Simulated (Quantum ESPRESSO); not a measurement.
# TlCl (Pm-3m) in Quantum ESPRESSO: single point with PBE

Aim: the single point of TlCl with PBE.

Program: Quantum ESPRESSO 7.5. These are calculated values, not measurements. Logs are shortened: lines on timing, memory, paths and dates and some standing lists are left out, and cuts for length are marked.

### Step 1. The crystal as given

It takes space group Pm-3m (No. 221, cubic). The conventional cell has a = 3.834 Å, b = 3.834 Å, c = 3.834 Å, α = 90.00°, β = 90.00°, γ = 90.00°. Around Tl (site symmetry m-3m) lie 8 Cl at 3.32 Å. Cl (site symmetry m-3m) is surrounded by 8 Tl at 3.32 Å.

### Step 2. Single point, PBE, spin-orbit coupling, no magnetisation

File pw.in:

```
&CONTROL
  calculation = 'scf'
  prefix = 'pwscf'
  outdir = './tmp'
  pseudo_dir = './pseudo'
  tprnfor = .true.
  tstress = .true.
  disk_io = 'nowf'
/
&SYSTEM
  ibrav = 0
  nat = 2
  ntyp = 2
  ecutwfc = 62
  nbnd = 32
  occupations = 'smearing'
  smearing = 'fd'
  degauss = 0.00367493
  noncolin = .true.
  lspinorb = .true.
/
&ELECTRONS
  conv_thr = 4d-10
  electron_maxstep = 120
  mixing_beta = 0.5
/
ATOMIC_SPECIES
Tl   204.3800 Tl.upf
Cl    35.4500 Cl.upf
CELL_PARAMETERS angstrom
   3.8340000000    0.0000000000    0.0000000000
   0.0000000000    3.8340000000    0.0000000000
   0.0000000000    0.0000000000    3.8340000000
ATOMIC_POSITIONS crystal
Tl     0.0000000000    0.0000000000    0.0000000000
Cl     0.5000000000    0.5000000000    0.5000000000
K_POINTS automatic
4 4 4 0 0 0
```

Potentials or basis: PseudoDojo 0.4 FR PBE standard.

Run with:

```
$ OMP_NUM_THREADS=1 mpirun -n 2 pw.x -nk 2 -in pw.in > pw.out
```

pw.out:

```text
This program is part of the open-source Quantum ESPRESSO suite
     for quantum simulation of materials; please cite
         "P. Giannozzi et al., J. Phys.:Condens. Matter 21 395502 (2009);
         "P. Giannozzi et al., J. Phys.:Condens. Matter 29 465901 (2017);
         "P. Giannozzi et al., J. Chem. Phys. 152 154105 (2020);
     in publications or presentations arising from this work. More details at

     Message from routine setup:
     using ibrav=0 with symmetry is DISCOURAGED, use correct ibrav instead

     K-points division:     npool     =       2
     Subspace diagonalization in iterative solution of the eigenvalue problem:
     a serial algorithm will be used

     G-vector sticks info
     --------------------
     sticks:   dense  smooth     PW     G-vecs:    dense   smooth      PW
     Sum        1041    1041    305                25173    25173    4067

     Using Slab Decomposition

     bravais-lattice index     =            0
     lattice parameter (alat)  =       7.2452  a.u.
     unit-cell volume          =     380.3233 (a.u.)^3
     number of atoms/cell      =            2
     number of atomic types    =            2
     number of electrons       =        20.00
     number of Kohn-Sham states=           32
     kinetic-energy cutoff     =      62.0000  Ry
     charge density cutoff     =     248.0000  Ry
     scf convergence threshold =      4.0E-10
     mixing beta               =       0.5000
     number of iterations used =            8  plain     mixing
     Exchange-correlation= PBE
                           (   1   4   3   4   0   0   0)
     Non magnetic calculation with spin-orbit

     celldm(1)=   7.245210  celldm(2)=   0.000000  celldm(3)=   0.000000
     celldm(4)=   0.000000  celldm(5)=   0.000000  celldm(6)=   0.000000

     crystal axes: (cart. coord. in units of alat)
               a(1) = (   1.000000   0.000000   0.000000 )
               a(2) = (   0.000000   1.000000   0.000000 )
               a(3) = (   0.000000   0.000000   1.000000 )

     reciprocal axes: (cart. coord. in units 2 pi/alat)
               b(1) = (  1.000000  0.000000  0.000000 )
               b(2) = (  0.000000  1.000000  0.000000 )
               b(3) = (  0.000000  0.000000  1.000000 )

     PseudoPot. # 1 for Tl read from file:
     Tl.upf
     Pseudo is Norm-conserving + core correction, Zval = 13.0
     Generated using ONCVPSP code by D. R. Hamann
     Using radial grid of 2130 points, 10 beta functions with:
                l(1) =   0
                l(2) =   0
                l(3) =   1
                l(4) =   1
                l(5) =   1
                l(6) =   1
                l(7) =   2
                l(8) =   2
                l(9) =   2
               l(10) =   2

     PseudoPot. # 2 for Cl read from file:
     Cl.upf
     Pseudo is Norm-conserving + core correction, Zval =  7.0
     Generated using ONCVPSP code by D. R. Hamann
     Using radial grid of 1028 points, 10 beta functions with:
                l(1) =   0
                l(2) =   0
                l(3) =   1
                l(4) =   1
                l(5) =   1
                l(6) =   1
                l(7) =   2
                l(8) =   2
                l(9) =   2
               l(10) =   2

     atomic species   valence    mass     pseudopotential
     Tl               13.00   204.38000     Tl( 1.00)
     Cl                7.00    35.45000     Cl( 1.00)

     48 Sym. Ops., with inversion, found

   Cartesian axes

     site n.     atom                  positions (alat units)
         1        Tl     tau(   1) = (   0.0000000   0.0000000   0.0000000  )
         2        Cl     tau(   2) = (   0.5000000   0.5000000   0.5000000  )

     number of k points=    10  Fermi-Dirac smearing, width (Ry)=  0.0037
                       cart. coord. in units 2pi/alat
        k(    1) = (   0.0000000   0.0000000   0.0000000), wk =   0.0156250
        k(    2) = (   0.0000000   0.0000000   0.2500000), wk =   0.0937500
        k(    3) = (   0.0000000   0.0000000  -0.5000000), wk =   0.0468750
        k(    4) = (   0.0000000   0.2500000   0.2500000), wk =   0.1875000
        k(    5) = (   0.0000000   0.2500000  -0.5000000), wk =   0.1875000
        k(    6) = (   0.0000000  -0.5000000  -0.5000000), wk =   0.0468750
        k(    7) = (   0.2500000   0.2500000   0.2500000), wk =   0.1250000
        k(    8) = (   0.2500000   0.2500000  -0.5000000), wk =   0.1875000
        k(    9) = (   0.2500000  -0.5000000  -0.5000000), wk =   0.0937500
        k(   10) = (  -0.5000000  -0.5000000  -0.5000000), wk =   0.0156250

     Dense  grid:    25173 G-vectors     FFT dimensions: (  40,  40,  40)

     Initial potential from superposition of free atoms

     starting charge      19.9944, renormalised to      20.0000
     Starting wfcs are   26 randomized atomic wfcs +    6 random wfcs

     Self-consistent Calculation

     iteration #  1     ecut=    62.00 Ry     beta= 0.50
     Davidson diagonalization with overlap
     ethr =  1.00E-02,  avg # of iterations =  5.2

     Threshold (ethr) on eigenvalues was too large:
     Diagonalizing with lowered threshold

     Davidson diagonalization with overlap
     ethr =  4.34E-04,  avg # of iterations =  2.1

     total energy              =    -154.23098158 Ry
     estimated scf accuracy    <       0.08567397 Ry

     iteration #  2     ecut=    62.00 Ry     beta= 0.50
     Davidson diagonalization with overlap
     ethr =  4.28E-04,  avg # of iterations =  2.3

     total energy              =    -154.25357499 Ry
     estimated scf accuracy    <       0.00756645 Ry

     iteration #  3     ecut=    62.00 Ry     beta= 0.50
     Davidson diagonalization with overlap
     ethr =  3.78E-05,  avg # of iterations =  3.0

     total energy              =    -154.25468324 Ry
     estimated scf accuracy    <       0.00074524 Ry

     iteration #  4     ecut=    62.00 Ry     beta= 0.50
     Davidson diagonalization with overlap
     ethr =  3.73E-06,  avg # of iterations =  5.7

     total energy              =    -154.25475496 Ry
     estimated scf accuracy    <       0.00001608 Ry

     iteration #  5     ecut=    62.00 Ry     beta= 0.50
     Davidson diagonalization with overlap
     ethr =  8.04E-08,  avg # of iterations =  2.2

     total energy              =    -154.25475617 Ry
     estimated scf accuracy    <       0.00000523 Ry

     iteration #  6     ecut=    62.00 Ry     beta= 0.50
     Davidson diagonalization with overlap
     ethr =  2.61E-08,  avg # of iterations =  2.0

     total energy              =    -154.25475695 Ry
     estimated scf accuracy    <       0.00000261 Ry

     iteration #  7     ecut=    62.00 Ry     beta= 0.50
     Davidson diagonalization with overlap
     ethr =  1.31E-08,  avg # of iterations =  2.0

     total energy              =    -154.25475700 Ry
     estimated scf accuracy    <       0.00000039 Ry

     iteration #  8     ecut=    62.00 Ry     beta= 0.50
     Davidson diagonalization with overlap
     ethr =  1.95E-09,  avg # of iterations =  2.0

     total energy              =    -154.25475704 Ry
     estimated scf accuracy    <          4.8E-09 Ry

     iteration #  9     ecut=    62.00 Ry     beta= 0.50
     Davidson diagonalization with overlap
     ethr =  2.38E-11,  avg # of iterations =  3.4

     End of self-consistent calculation

          k = 0.0000 0.0000 0.0000 (  3119 PWs)   bands (ev):

    -8.3862  -8.3862  -5.6654  -5.6654  -5.6654  -5.6654  -3.5275  -3.5275
    -3.5275  -3.5275  -3.3649  -3.3649   0.8699   0.8699   3.7328   3.7328
     3.9307   3.9307   3.9307   3.9307  11.6644  11.6644  13.2225  13.2225
    13.2225  13.2225  13.8200  13.8200  13.8200  13.8200  17.9449  17.9449

          k = 0.0000 0.0000 0.2500 (  3118 PWs)   bands (ev):

    -8.2656  -8.2656  -5.6676  -5.6676  -5.6496  -5.6496  -3.5304  -3.5304
    -3.4951  -3.4951  -3.3943  -3.3943   0.4007   0.4007   4.0003   4.0003
     4.1343   4.1343   4.3918   4.3918   9.5562   9.5562  12.0016  12.0016
    13.1104  13.1104  13.5893  13.5893  15.8606  15.8606  18.6309  18.6309

          k = 0.0000 0.0000-0.5000 (  3178 PWs)   bands (ev):

    -8.1367  -8.1367  -5.6700  -5.6700  -5.6379  -5.6379  -3.5387  -3.5387
    -3.4662  -3.4662  -3.4171  -3.4171  -0.0174  -0.0174   4.2523   4.2523
     4.3528   4.3528   5.4117   5.4117   7.3124   7.3124  11.3393  11.3393
    12.4411  12.4411  14.1709  14.1709  16.9537  16.9537  19.3175  19.3177

          k = 0.0000 0.2500 0.2500 (  3129 PWs)   bands (ev):

    -8.1774  -8.1774  -5.6603  -5.6603  -5.6283  -5.6283  -3.5134  -3.5134
    -3.4583  -3.4583  -3.4126  -3.4126   0.5397   0.5397   3.0978   3.0978
     4.1979   4.1979   4.9280   4.9280   9.1999   9.1999  10.9481  10.9481
    12.7318  12.7318  14.7518  14.7518  17.1032  17.1032  17.2245  17.2245

          k = 0.0000 0.2500-0.5000 (  3134 PWs)   bands (ev):

    -8.0860  -8.0860  -5.6591  -5.6591  -5.6020  -5.6020  -3.5098  -3.5098
    -3.4273  -3.4273  -3.4083  -3.4083   0.5508   0.5508   3.1701   3.1701
     4.3114   4.3114   4.4095   4.4095   8.6600   8.6600  10.7376  10.7376
    12.7234  12.7234  14.6870  14.6870  17.5764  17.5765  17.7760  17.7760

          k = 0.0000-0.5000-0.5000 (  3136 PWs)   bands (ev):

    -8.0349  -8.0349  -5.6555  -5.6555  -5.5584  -5.5584  -3.4961  -3.4961
    -3.4281  -3.4281  -3.3403  -3.3403   2.0715   2.0715   2.3548   2.3548
     2.4383   2.4383   4.3463   4.3463   9.6266   9.6266  10.6400  10.6400
    13.8226  13.8226  13.8751  13.8751  16.6537  16.6537  16.7701  16.7701

          k = 0.2500 0.2500 0.2500 (  3133 PWs)   bands (ev):

    -8.0972  -8.0972  -5.6495  -5.6495  -5.6196  -5.6196  -3.4791  -3.4791
    -3.4613  -3.4613  -3.4216  -3.4216   0.8191   0.8191   3.3733   3.3733
     3.4709   3.4709   4.7849   4.7849   9.3616   9.3616  10.6197  10.6197
    10.9891  10.9891  15.9817  15.9817  16.0110  16.0110  17.4693  17.4694

          k = 0.2500 0.2500-0.5000 (  3140 PWs)   bands (ev):

    -8.0139  -8.0139  -5.6493  -5.6493  -5.6028  -5.6028  -3.4841  -3.4841
    -3.4611  -3.4611  -3.3933  -3.3933   1.1183   1.1183   3.1898   3.1898
     3.7986   3.7986   4.1415   4.1415   8.6190   8.6190   9.6596   9.6596
    11.7579  11.7579  15.8972  15.8972  15.9403  15.9403  17.1059  17.1059

          k = 0.2500-0.5000-0.5000 (  3136 PWs)   bands (ev):

    -7.9392  -7.9392  -5.6475  -5.6475  -5.5988  -5.5988  -3.5090  -3.5090
    -3.4514  -3.4514  -3.3699  -3.3699   2.5404   2.5404   2.8085   2.8085
     2.8575   2.8575   3.8285   3.8285   8.3695   8.3695   9.4136   9.4136
    10.3793  10.3793  15.5787  15.5787  17.4669  17.4669  17.5731  17.5731

          k =-0.5000-0.5000-0.5000 (  3112 PWs)   bands (ev):

    -7.8365  -7.8365  -5.6442  -5.6442  -5.6442  -5.6442  -3.5895  -3.5895
    -3.3998  -3.3998  -3.3998  -3.3998   3.2770   3.2770   3.3590   3.3590
     3.4062   3.4062   3.4062   3.4062   7.0141   7.0141   8.3031   8.3031
     8.3031   8.3031  18.2366  18.2367  18.2367  18.2367  18.2998  18.2998

     the Fermi energy is     6.2401 ev

!    total energy              =    -154.25475704 Ry
     estimated scf accuracy    <          1.2E-10 Ry
     smearing contrib. (-TS)   =      -0.00000000 Ry
     internal energy E=F+TS    =    -154.25475704 Ry

     The total energy is F=E-TS. E is the sum of the following terms:
     one-electron contribution =     -29.28281855 Ry
     hartree contribution      =      27.63991496 Ry
     xc contribution           =     -47.09618156 Ry
     ewald contribution        =    -105.51567190 Ry

     convergence has been achieved in   9 iterations

     Forces acting on atoms (cartesian axes, Ry/au):

     atom    1 type  1   force =     0.00000000    0.00000000    0.00000000
     atom    2 type  2   force =     0.00000000    0.00000000    0.00000000

     Total force =     0.000000     Total SCF correction =     0.000000

     Computing stress (Cartesian axis) and pressure

          total   stress  (Ry/bohr**3)                   (kbar)     P=       11.99
   0.00008148   0.00000000   0.00000000           11.99        0.00        0.00
   0.00000000   0.00008148   0.00000000            0.00       11.99        0.00
   0.00000000   0.00000000   0.00008148            0.00        0.00       11.99

=------------------------------------------------------------------------------=
   JOB DONE.
=------------------------------------------------------------------------------=
```

It took 18 s on 2 MPI ranks of Arm Neoverse V1, shared host; peak memory 0.26 GiB.

Results:

```yaml
Free_energy: -2098.7429 eV
Pressure: 1.2 GPa
Band_gap_on_the_k_mesh: 1.60 eV, indirect (least direct gap 1.90 eV)
```
